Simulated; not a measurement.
Runs of the program on CaSi2. Symmetry: P-3m1, No. 164, trigonal system. Conventional cell: a = 3.850 Å, b = 3.850 Å, c = 5.200 Å, α = 90.00°, β = 90.00°, γ = 120.00°. Around Ca (site symmetry -3m) lie 6 Si at 3.04 Å. Si (site symmetry 3m) is surrounded by 3 Si at 2.45 Å. Measurements of this composition are mostly on another form, of space group No. 166.

| task | level | cell | cutoff (eV) | points for each segment of the path | gap on the mesh (eV) | pressure (GPa) | relaxed volume (Å³/atom) | largest force (eV/Å) |
| --- | --- | --- | --- | --- | --- | --- | --- | --- |
| relaxation of cell and atoms | BLYP | relaxed | 420 | - | - | 0.0 | (a) | - |
| band structure | r2SCAN | as given | 500 | 14 | none | -1.7 | - | (b) |
| relaxation of cell and atoms | revPBE | relaxed | 420 | - | - | 0.0 | 22.05 | - |
| band structure | revPBE | as given | 420 | 14 | none | 0.0 | - | 0.87 |
| band structure | RPBE | as given | 420 | 14 | none | 0.4 | - | 0.88 |

Alike in all rows: potentials or basis built-in PAW; no spin polarisation; k mesh 8 × 8 × 5; smearing fermi-dirac 0.05 eV.

Q: Fill in the values left out.

A: (a) 22.60; (b) 0.98.

Caveats: the PAW data sets come from PBE, with cores solved anew for the run's functional, which leaves a small shift of forces and pressure; the plane-wave basis is chosen anew once the cell has moved, so the energies of steps on either side of that aren't comparable (some runs).

A gap of «none» marks a metal or a gap under the smearing width.

Runs at the PBE level aren't shown here.

Wall time of the runs with 3 atoms in the input: revPBE band structure, 1.9 s; RPBE band structure, 2.8 s; r2SCAN band structure, 3.6 s; BLYP cell relaxation, 4.3 s; revPBE cell relaxation, 4.3 s. They ran on 2 threads of Intel Xeon Platinum 8488C (Sapphire Rapids). Launch command: `dft run input.yaml --threads 2 --pin off --max-ram 5632MiB --backend cpu --events-out ev --progress --plain --runs-dir out`. This isn't a like-for-like benchmark. The hosts were shared, and the program was a development build.
